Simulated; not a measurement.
## LiGaSi2O6: field gradients at two levels of theory

Cell: a computed structure from the Materials Project (it need not be an observed phase).

Space group C2/c (No. 15); a = 9.7376, b = 8.7101, c = 5.3400 Å, β = 110.82°.

| site | Wyckoff | site symmetry | x | y | z |
| --- | --- | --- | --- | --- | --- |
| Li | 4e | 2 | 0.5000 | 0.2415 | 0.7500 |
| Ga | 4e | 2 | 0.5000 | 0.6014 | 0.7500 |
| Si | 8f | 1 | 0.2965 | 0.9094 | 0.7624 |
| O9 | 8f | 1 | 0.6446 | 0.0005 | 0.9486 |
| O13 | 8f | 1 | 0.1139 | 0.0844 | 0.1440 |
| O14 | 8f | 1 | 0.6325 | 0.2598 | 0.1715 |

One atom of each set is listed; the run and its k-mesh use a cell of 20 atoms with edges of 6.53, 6.53, 5.34 Å.

First run. Level of theory: DFT, PBE, plane waves and PAW, scalar-relativistic, 420 eV cutoff, Γ-centred 4×4×5 k-points, Fermi–Dirac smearing 0.02 eV.

```csv
site,V_zz (10²¹ V/m²),η
Li,-0.11,0.41
Ga,1.54,0.57
Si,-2.37,0.43
O9,9.00,0.15
O13,-6.26,0.66
O14,8.32,0.17
```

Second run. The same atoms and settings, except that the functional is r2SCAN and the cutoff is 500 eV.

Q: What does the second run give?

A: 

| site | V_zz | η | change of V_zz |
| --- | --- | --- | --- |
| Li | -0.098 | 0.47 | +0.01 |
| Ga | 1.61 | 0.59 | +0.07 |
| Si | -2.38 | 0.42 | -0.01 |
| O9 | 8.92 | 0.14 | -0.08 |
| O13 | -6.20 | 0.66 | +0.06 |
| O14 | 8.16 | 0.16 | -0.16 |

The largest change of V_zz is on O14, from 8.32 to 8.16. In per cent, |V_zz| changes by +4 on Ga, 0 on Si, -2 to -1 on O (all sites that start above 0.5).

With these PAW files V_zz is typically within 2 to 3 % of all-electron values, but misses above 10 % occur on Li.
For the second run: At this cell the r2SCAN pressure is -7 GPa, so with r2SCAN the cell would shrink if it were relaxed. The entry's cell may itself be off. The largest force is 0.3 eV/Å, so the atoms aren't at the calculated equilibrium and relaxing them would move these values.

Of two timed runs behind this (inputs of 20 atoms), the shorter took 27 s of wall time and the longer 55 s, on one thread of Intel Xeon 6975P-C (Granite Rapids). Launch command: `dft run input.yaml --threads 1 --pin off --max-ram 2560MiB --backend cpu --events-out ev --progress --plain --runs-dir out`. The hosts were shared with other jobs. The program was a development build.
